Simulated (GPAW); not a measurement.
# NbRu (Pm-3m) in GPAW: notebook, part 3 of 3

GPAW 26.7.0. Earlier steps stand in the parts before.

## Step 4: Fermi surface, BEEF-vdW

Contents of run.py:

```python
import json
import numpy as np
from ase import Atoms
from ase.dft.bandgap import bandgap
from ase.io import write
from gpaw import GPAW, PW

atoms = Atoms(['Ru', 'Nb'],
              cell=[[3.184, 0.0, 0.0],
                    [0.0, 3.184, 0.0],
                    [0.0, 0.0, 3.184]],
              scaled_positions=[[0.5, 0.5, 0.5],
                                [0.0, 0.0, 0.0]],
              pbc=True)

calc = GPAW(mode=PW(600),
            xc={'name': 'BEEF-vdW', 'backend': 'libvdwxc'},
            kpts={'size': (8, 8, 8), 'gamma': True},
            occupations={'name': 'fermi-dirac', 'width': 0.05},
            nbands=28,
            convergence={'density': 1e-05, 'energy': 1e-05},
            maxiter=150,
            txt='gpaw.txt')
atoms.calc = calc
energy = atoms.get_potential_energy()
forces = atoms.get_forces()
calc.write('gs.gpw')
write('result.traj', atoms)
print(f'Energy: {energy:.6f} eV')
print('Forces (eV/A):')
print(forces.round(4))
print('Fermi level:', round(calc.get_fermi_level(), 4), 'eV')
print(f'Gap: {bandgap(calc)[0]:.4f} eV, direct: {bandgap(calc, direct=True)[0]:.4f} eV')

size = (12, 12, 12)
dense = calc.fixed_density(kpts={'size': size, 'gamma': True}, update_fermi_level=True,
                           convergence={'bands': 'CBM+2.0', 'eigenstates': 1e-7}, txt='dense.txt')
ef = dense.get_fermi_level()
index = np.round(dense.get_bz_k_points() * size).astype(int) % size
recip = 2 * np.pi * atoms.cell.reciprocal()
sheets = []
for s, e_kn in enumerate(dense.eigenvalues()):
    for n in range(e_kn.shape[1] - 2):
        if e_kn[:, n].min() < ef < e_kn[:, n].max():
            e = np.empty(size)
            e[tuple(index.T)] = e_kn[dense.get_bz_to_ibz_map(), n] - ef
            de = np.array([(np.roll(e, -1, c) - np.roll(e, 1, c)) * size[c] / 2 for c in range(3)])
            v = np.linalg.norm(np.einsum('vc,cxyz->vxyz', np.linalg.inv(recip), de), axis=0)
            w = np.exp(-(e / 0.1)**2) / (0.1 * np.pi**0.5)
            sheets.append({'spin': s, 'band': n, 'filled': (e < 0).mean(), 'dos': w.mean(), 'bottom': e.min(), 'top': e.max(),
                           'velocity': (w * v).sum() / w.sum() * 1.519267e5, 'slice': e[:, :, 0].round(3).tolist()})
            print(f'spin {s} band {n}: filled share {sheets[-1]["filled"]:.3f}, from {e.min():.3f} to {e.max():.3f} eV,',
                  f'{w.mean():.3f} states/eV, mean velocity {sheets[-1]["velocity"]:.3e} m/s')
print('Fermi level on the dense mesh:', round(ef, 4), 'eV,', len(sheets), 'sheets')
json.dump({'ef': ef, 'sheets': sheets}, open('fermi.json', 'w'))
```

Potentials or basis: GPAW PAW data sets (gpaw-data 1.2.1), pw.

The run is started by

```
> OMP_NUM_THREADS=1 python run.py
```

gpaw.txt:

```text
__  _  _
 | _ |_)|_||  |
 |__||  | ||/\| - 26.7.0

Input parameters:
  mode=PW(ecut=600.0),
  convergence={'density': 1e-05, 'energy': 1e-05},
  kpts=MonkhorstPack(size=(8, 8, 8), gamma=True),
  maxiter=150,
  nbands=28,
  occupations=Occupations(name='fermi-dirac', width=0.05),
  xc=XC(name='BEEF-vdW', backend='libvdwxc')

Diagonalizing LCAO Hamiltonian
Converting LCAO to pw mode
   .-------.
  /|       |
 * |       |
 | |  Ru   |
 | .-------.
 |/       /
 Nb------*

Atoms  # Å, Bohr magnetons
|   | symbol |        x |        y |        z |    initial magnetic moments |
|---|--------|----------|----------|----------|-----------------------------|
| 0 |     Ru | 1.592000 | 1.592000 | 1.592000 | ( 0.0000,  0.0000,  0.0000) |
| 1 |     Nb | 0.000000 | 0.000000 | 0.000000 | ( 0.0000,  0.0000,  0.0000) |

Unit cell  # Å
| periodic |        x |        y |        z |  lengths |    angles |
|----------|----------|----------|----------|----------|-----------|
|      yes | 3.184000 | 0.000000 | 0.000000 | 3.184000 | 90.000000 |
|      yes | 0.000000 | 3.184000 | 0.000000 | 3.184000 | 90.000000 |
|      yes | 0.000000 | 0.000000 | 3.184000 | 3.184000 | 90.000000 |

Number of symmetries: 48
Symmetry operations  # r_c * U_cc + t_c -> r_c
|    | kind |            matrix            |
|----|------|------------------------------|
|  0 |  E   |  1, 0, 0,  0, 1, 0,  0, 0, 1 |
|  1 |  σ   |  1, 0, 0,  0, 1, 0,  0, 0,-1 |
|  2 |  σ   |  1, 0, 0,  0, 0, 1,  0, 1, 0 |
|  3 |  C4  |  1, 0, 0,  0, 0, 1,  0,-1, 0 |
|  4 |  C4  |  1, 0, 0,  0, 0,-1,  0, 1, 0 |
|  5 |  σ   |  1, 0, 0,  0, 0,-1,  0,-1, 0 |
|  6 |  σ   |  1, 0, 0,  0,-1, 0,  0, 0, 1 |
|  7 |  C2  |  1, 0, 0,  0,-1, 0,  0, 0,-1 |
|  8 |  σ   |  0, 1, 0,  1, 0, 0,  0, 0, 1 |
|  9 |  C2  |  0, 1, 0,  1, 0, 0,  0, 0,-1 |
| 10 |  C3  |  0, 1, 0,  0, 0, 1,  1, 0, 0 |
| 11 |  S6  |  0, 1, 0,  0, 0, 1, -1, 0, 0 |
| 12 |  S6  |  0, 1, 0,  0, 0,-1,  1, 0, 0 |
| 13 |  C3  |  0, 1, 0,  0, 0,-1, -1, 0, 0 |
| 14 |  C4  |  0, 1, 0, -1, 0, 0,  0, 0, 1 |
| 15 |  S4  |  0, 1, 0, -1, 0, 0,  0, 0,-1 |
| 16 |  C3  |  0, 0, 1,  1, 0, 0,  0, 1, 0 |
| 17 |  S6  |  0, 0, 1,  1, 0, 0,  0,-1, 0 |
| 18 |  σ   |  0, 0, 1,  0, 1, 0,  1, 0, 0 |
| 19 |  C4  |  0, 0, 1,  0, 1, 0, -1, 0, 0 |
| 20 |  C2  |  0, 0, 1,  0,-1, 0,  1, 0, 0 |
| 21 |  S4  |  0, 0, 1,  0,-1, 0, -1, 0, 0 |
| 22 |  S6  |  0, 0, 1, -1, 0, 0,  0, 1, 0 |
| 23 |  C3  |  0, 0, 1, -1, 0, 0,  0,-1, 0 |
| 24 |  S6  |  0, 0,-1,  1, 0, 0,  0, 1, 0 |
| 25 |  C3  |  0, 0,-1,  1, 0, 0,  0,-1, 0 |
| 26 |  C4  |  0, 0,-1,  0, 1, 0,  1, 0, 0 |
| 27 |  σ   |  0, 0,-1,  0, 1, 0, -1, 0, 0 |
| 28 |  S4  |  0, 0,-1,  0,-1, 0,  1, 0, 0 |
| 29 |  C2  |  0, 0,-1,  0,-1, 0, -1, 0, 0 |
| 30 |  C3  |  0, 0,-1, -1, 0, 0,  0, 1, 0 |
| 31 |  S6  |  0, 0,-1, -1, 0, 0,  0,-1, 0 |
[... 107 lines left out ...]
    |   4p |  6.000 |     -34.526 |    1.323 |
    |   5p |  0.000 |      -1.111 |    1.323 |
    |   4d |  4.000 |      -3.041 |    1.244 |
    |    d |        |      24.171 |    1.244 |

    Using partial waves for Nb as LCAO basis

Reference energy: -227151.272772  # eV

eigensolver:
  PPCG
  Converge bands: occupied
  niter=2

density mixing:
  MSR1-Mixer
  Pratt-step length: 0.05
  Maximum mixing coefficient: 0.75
  Old densities: 10
  SVD Regularization: 0.005
  Good broyden scale: 1.0
  Trust region scale: 1.0
  Backstep threshold: 4.0
  History deletion threshold: 6.0
  Fourier metric: weight=20.0, sigma=0.015

occupation numbers:
  Fermi-Dirac:
    width: 0.0500  # eV

poisson solver:
  ecut: 4800.0  # eV

xc functional:
  name: vdW-BEEF with libvdwxc
  Mode: serial
  Semilocal: BEEVDW with 2 nearest neighbor stencil
  Corresponding non-local functional: vdW-DF2
  Local blocksize: 36 x 36 x 36
  PAW datasets: PBE

convergence criteria:
- Maximum integral of absolute [dens]ity change: 1e-05 electrons / valence electron
- Maximum [total energy] change in last 3 cyles: 1e-05 eV / valence electron
- Maximum integral of absolute [eigenst]ate change: 4e-08 eV^2 / valence electron
maximum number of iterations: 150

SCF iterations
|iter     | |      energy | eigst |  dens |
|---------|-|-------------|-------|-------|
|iter:   1| | -270.230722 | -0.11 |       |
|iter:   2| | -270.006309 | -2.82 | -1.12 |
|iter:   3| | -269.874966 | -1.67 | -1.15 |
|iter:   4| | -269.263440 | -2.21 | -1.19 |
|iter:   5| | -269.209619 | -3.36 | -1.59 |
|iter:   6| | -269.215717 | -3.21 | -2.02 |
|iter:   7| | -269.211812 | -4.20 | -2.17 |
|iter:   8| | -269.211869 | -5.63 | -3.08 |
|iter:   9| | -269.211873c| -6.49 | -3.82 |
|iter:  10| | -269.211873c| -8.30c| -4.34 |
|iter:  11| | -269.211873c| -8.32c| -5.14c|

Converged in 11 steps
Energy contributions relative to reference atoms: (reference = -227151.272772)

Energy contributions:
  Kinetic:          33.366788
  Coulomb:         -39.682285
  Zero:             -0.270246
  External:          0.000000
  Xc:             -262.609683
  Entropy:          -0.032896
  Spinorbit:         0.000000
  ----------------------------
  Free energy:    -269.228321
  Extrapolated:   -269.211873

dipole moment: (-11.591708, -11.591708, -11.591708)  # |e|*Ang

Fermi level: 12.381
Eigenvalues  # (at kpt = [0.000, 0.000, 0.000])
| band index |      eig [eV] | occ [0-2] |
|------------|---------------|-----------|
|          0 |       -60.888 |     2.000 |
|        ... |               |           |
|          6 |       -19.425 |     2.000 |
|          7 |       -19.425 |     2.000 |
|          8 |         5.029 |     2.000 |
|          9 |         6.853 |     2.000 |
|         10 |         6.853 |     2.000 |
|         11 |        10.150 |     2.000 |
[... 8 lines left out ...]
|         20 |        20.859 |     0.000 |
|         21 |        20.859 |     0.000 |
|        ... |               |           |
|         27 |        31.118 |     0.000 |

No gap
No difference between direct/indirect transitions

Forces  # eV/Ang
|        x |        y |        z |
|----------|----------|----------|
| -0.00000 | -0.00000 | -0.00000 |  # Ru   0
|  0.00000 |  0.00000 |  0.00000 |  # Nb   1

# Writing to gs.gpw (mode='')
```

stdout:

```text
Energy: -269.211873 eV
Forces (eV/A):
[[-0. -0. -0.]
 [ 0.  0.  0.]]
Fermi level: 12.381 eV
Gap: 0.0000 eV, direct: 0.0000 eV
spin 0 band 13: filled share 0.974, from -3.294 to 0.110 eV, 0.117 states/eV, mean velocity 3.609e+05 m/s
spin 0 band 14: filled share 0.406, from -1.567 to 1.116 eV, 1.067 states/eV, mean velocity 2.694e+05 m/s
spin 0 band 15: filled share 0.090, from -0.237 to 1.192 eV, 0.611 states/eV, mean velocity 2.428e+05 m/s
spin 0 band 16: filled share 0.005, from -0.237 to 3.235 eV, 0.016 states/eV, mean velocity 3.249e+05 m/s
Fermi level on the dense mesh: 12.3755 eV, 4 sheets
```

dense.txt:

```text
Diagonalizing LCAO Hamiltonian
Converting LCAO to pw mode
convergence criteria:
- Maximum integral of absolute [eigenst]ate change: 1e-07 eV^2 / valence electron
maximum number of iterations: 150

SCF iterations
|iter     | |      energy | eigst |  dens |
|---------|-|-------------|-------|-------|
|iter:   1| |             | -0.07 |       |
|iter:   2| |             | -2.76 |       |
|iter:   3| |             | -5.06 |       |
|iter:   4| |             | -7.02c|       |
SCF steps: 4
  __  _  _
 | _ |_)|_||  |
 |__||  | ||/\| - 26.7.0

Input parameters:
  mode=PW(ecut=600.0),
  convergence={'bands': 'CBM+2.0', 'eigenstates': 1e-07},
  gpts=array([18, 18, 18]),
  kpts=MonkhorstPack(size=(12, 12, 12), gamma=True),
  maxiter=150,
  nbands=28,
  occupations=Occupations(name='fermi-dirac', width=0.05),
  xc=XC(name='BEEF-vdW', backend='libvdwxc')
```

It took 37 s on 1 thread of Arm Neoverse V2, shared host; peak memory 0.25 GiB.

What came out:

```yaml
Free_energy: -269.2283 eV
Band_gap_on_the_k_mesh: none (metal or under the smearing width)
```

Caveat: the PAW data sets were made with another functional, which shifts forces and pressure a little.

## Step 5: Density of states, PBE

Contents of run.py:

```python
import numpy as np
from ase import Atoms
from ase.dft.bandgap import bandgap
from ase.io import write
from ase.units import GPa
from gpaw import GPAW, PW

atoms = Atoms(['Ru', 'Nb'],
              cell=[[3.184, 0.0, 0.0],
                    [0.0, 3.184, 0.0],
                    [0.0, 0.0, 3.184]],
              scaled_positions=[[0.5, 0.5, 0.5],
                                [0.0, 0.0, 0.0]],
              pbc=True)

calc = GPAW(mode=PW(600),
            xc='PBE',
            kpts={'size': (8, 8, 8), 'gamma': True},
            occupations={'name': 'fermi-dirac', 'width': 0.05},
            setups={'Nb': '5', 'Ru': '8'},
            nbands=-14,
            convergence={'density': 1e-05, 'energy': 1e-05},
            maxiter=150,
            txt='gpaw.txt')
atoms.calc = calc
energy = atoms.get_potential_energy()
forces = atoms.get_forces()
stress = atoms.get_stress()
calc.write('gs.gpw')
write('result.traj', atoms)
print(f'Energy: {energy:.6f} eV')
print('Forces (eV/A):')
print(forces.round(4))
print('Stress (GPa):', (stress / GPa).round(3))
print('Fermi level:', round(calc.get_fermi_level(), 4), 'eV')
print(f'Gap: {bandgap(calc)[0]:.4f} eV, direct: {bandgap(calc, direct=True)[0]:.4f} eV')

dense = calc.fixed_density(kpts={'size': (12, 12, 12), 'gamma': True}, update_fermi_level=True,
                           nbands=-23, convergence={'bands': 'CBM+6.0', 'eigenstates': 1e-6}, txt='dos.txt')
ef = dense.get_fermi_level()
dos = dense.dos(shift_fermi_level=False)
energies = np.linspace(ef - 14, ef + 6, 401)
spins = [None]
columns = [energies] + [dos.raw_dos(energies, spin=s, width=0.05) for s in spins]
for symbol, l in [('Nb', 0), ('Nb', 1), ('Nb', 2), ('Ru', 0), ('Ru', 1), ('Ru', 2)]:
    for s in spins:
        columns.append(sum(dos.raw_pdos(energies, a=a.index, l=l, spin=s, width=0.05)
                           for a in atoms if a.symbol == symbol))
np.savetxt('dos.dat', np.array(columns).T, fmt='%.4f')
print('Fermi level on the dense mesh:', round(ef, 4), 'eV')
```

Potentials or basis: GPAW PAW data sets (gpaw-data 1.2.1), other valence, pw.

The run is started by

```
> OMP_NUM_THREADS=1 python run.py
```

Run time: 34 s. Hardware: 1 thread of Arm Neoverse V2, shared host; peak memory 0.22 GiB.

The run converged. Its results:

```
Free energy                          : -19.4353 eV
Pressure                             : 1.0 GPa
Band gap on the k mesh               : none (metal or under the smearing width)
Density of states at the Fermi level : 3.34 states/eV per cell
```

Levels at points of the mesh, in eV from the Fermi level:
```
           k point  band 3  band 4  band 5  band 6  band 7  band 8  band 9  band 10
(0.00, 0.00, 0.00)   -5.60   -2.24   -2.24   -2.24    0.77    0.77    3.31     3.31
(0.50, 0.00, 0.00)   -3.64   -2.28   -2.12   -2.12   -1.21   -0.24   -0.24     1.00
(0.50, 0.50, 0.00)   -3.86   -3.86   -0.27    0.07    1.08    1.08    1.28     3.10
(0.50, 0.50, 0.50)   -3.40   -2.86   -2.86   -2.86   -0.20   -0.20    3.23     3.23
```

States per cell in windows of 0.5 eV (zero at the Fermi level; states under -8 eV left out):
```csv
from (eV),total
-8.0,0.00
-7.5,0.03
-7.0,0.06
-6.5,0.11
-6.0,0.14
-5.5,0.91
-5.0,1.40
-4.5,1.47
-4.0,1.65
-3.5,1.50
-3.0,1.57
-2.5,1.61
-2.0,1.02
-1.5,0.36
-1.0,0.33
-0.5,0.71
0.0,2.15
0.5,1.55
1.0,1.52
1.5,0.56
2.0,0.70
2.5,1.10
3.0,0.86
3.5,0.18
4.0,0.45
4.5,0.36
```

## Step 6: Overview

| task | level | potentials or basis | cell | cutoff (eV) | convergence | supercell | supercell k mesh | displacement | relaxed first | gap on the mesh (eV) | pressure (GPa) |
| --- | --- | --- | --- | --- | --- | --- | --- | --- | --- | --- | --- |
| phonons | PBE+D3(BJ) | GPAW PAW data sets (gpaw-data 1.2.1), other valence, pw | relaxed | 510 | density=1e-06 eigenstates=1e-09 | 1 × 1 × 1 | 8 × 8 × 8 | 0.03 | cell | none | 0.0 |
| Fermi surface | BEEF-vdW | GPAW PAW data sets (gpaw-data 1.2.1), pw | as given | 600 | - | - | - | - | - | none | - |
| density of states | PBE | GPAW PAW data sets (gpaw-data 1.2.1), other valence, pw | as given | 600 | - | - | - | - | - | none | 1.0 |

Alike in all rows: no spin polarisation; k mesh 8 × 8 × 8; smearing fermi-dirac 0.05 eV.

Caveats: the cutoff is short for stress and forces, so pressures can be off by a GPa or more (some runs); pairwise dispersion overbinds metals, which lowers pressure and volume (some runs); the PAW data sets were made with another functional, which shifts forces and pressure a little (some runs).

Absolute energies hang on the potentials; compare differences alone.
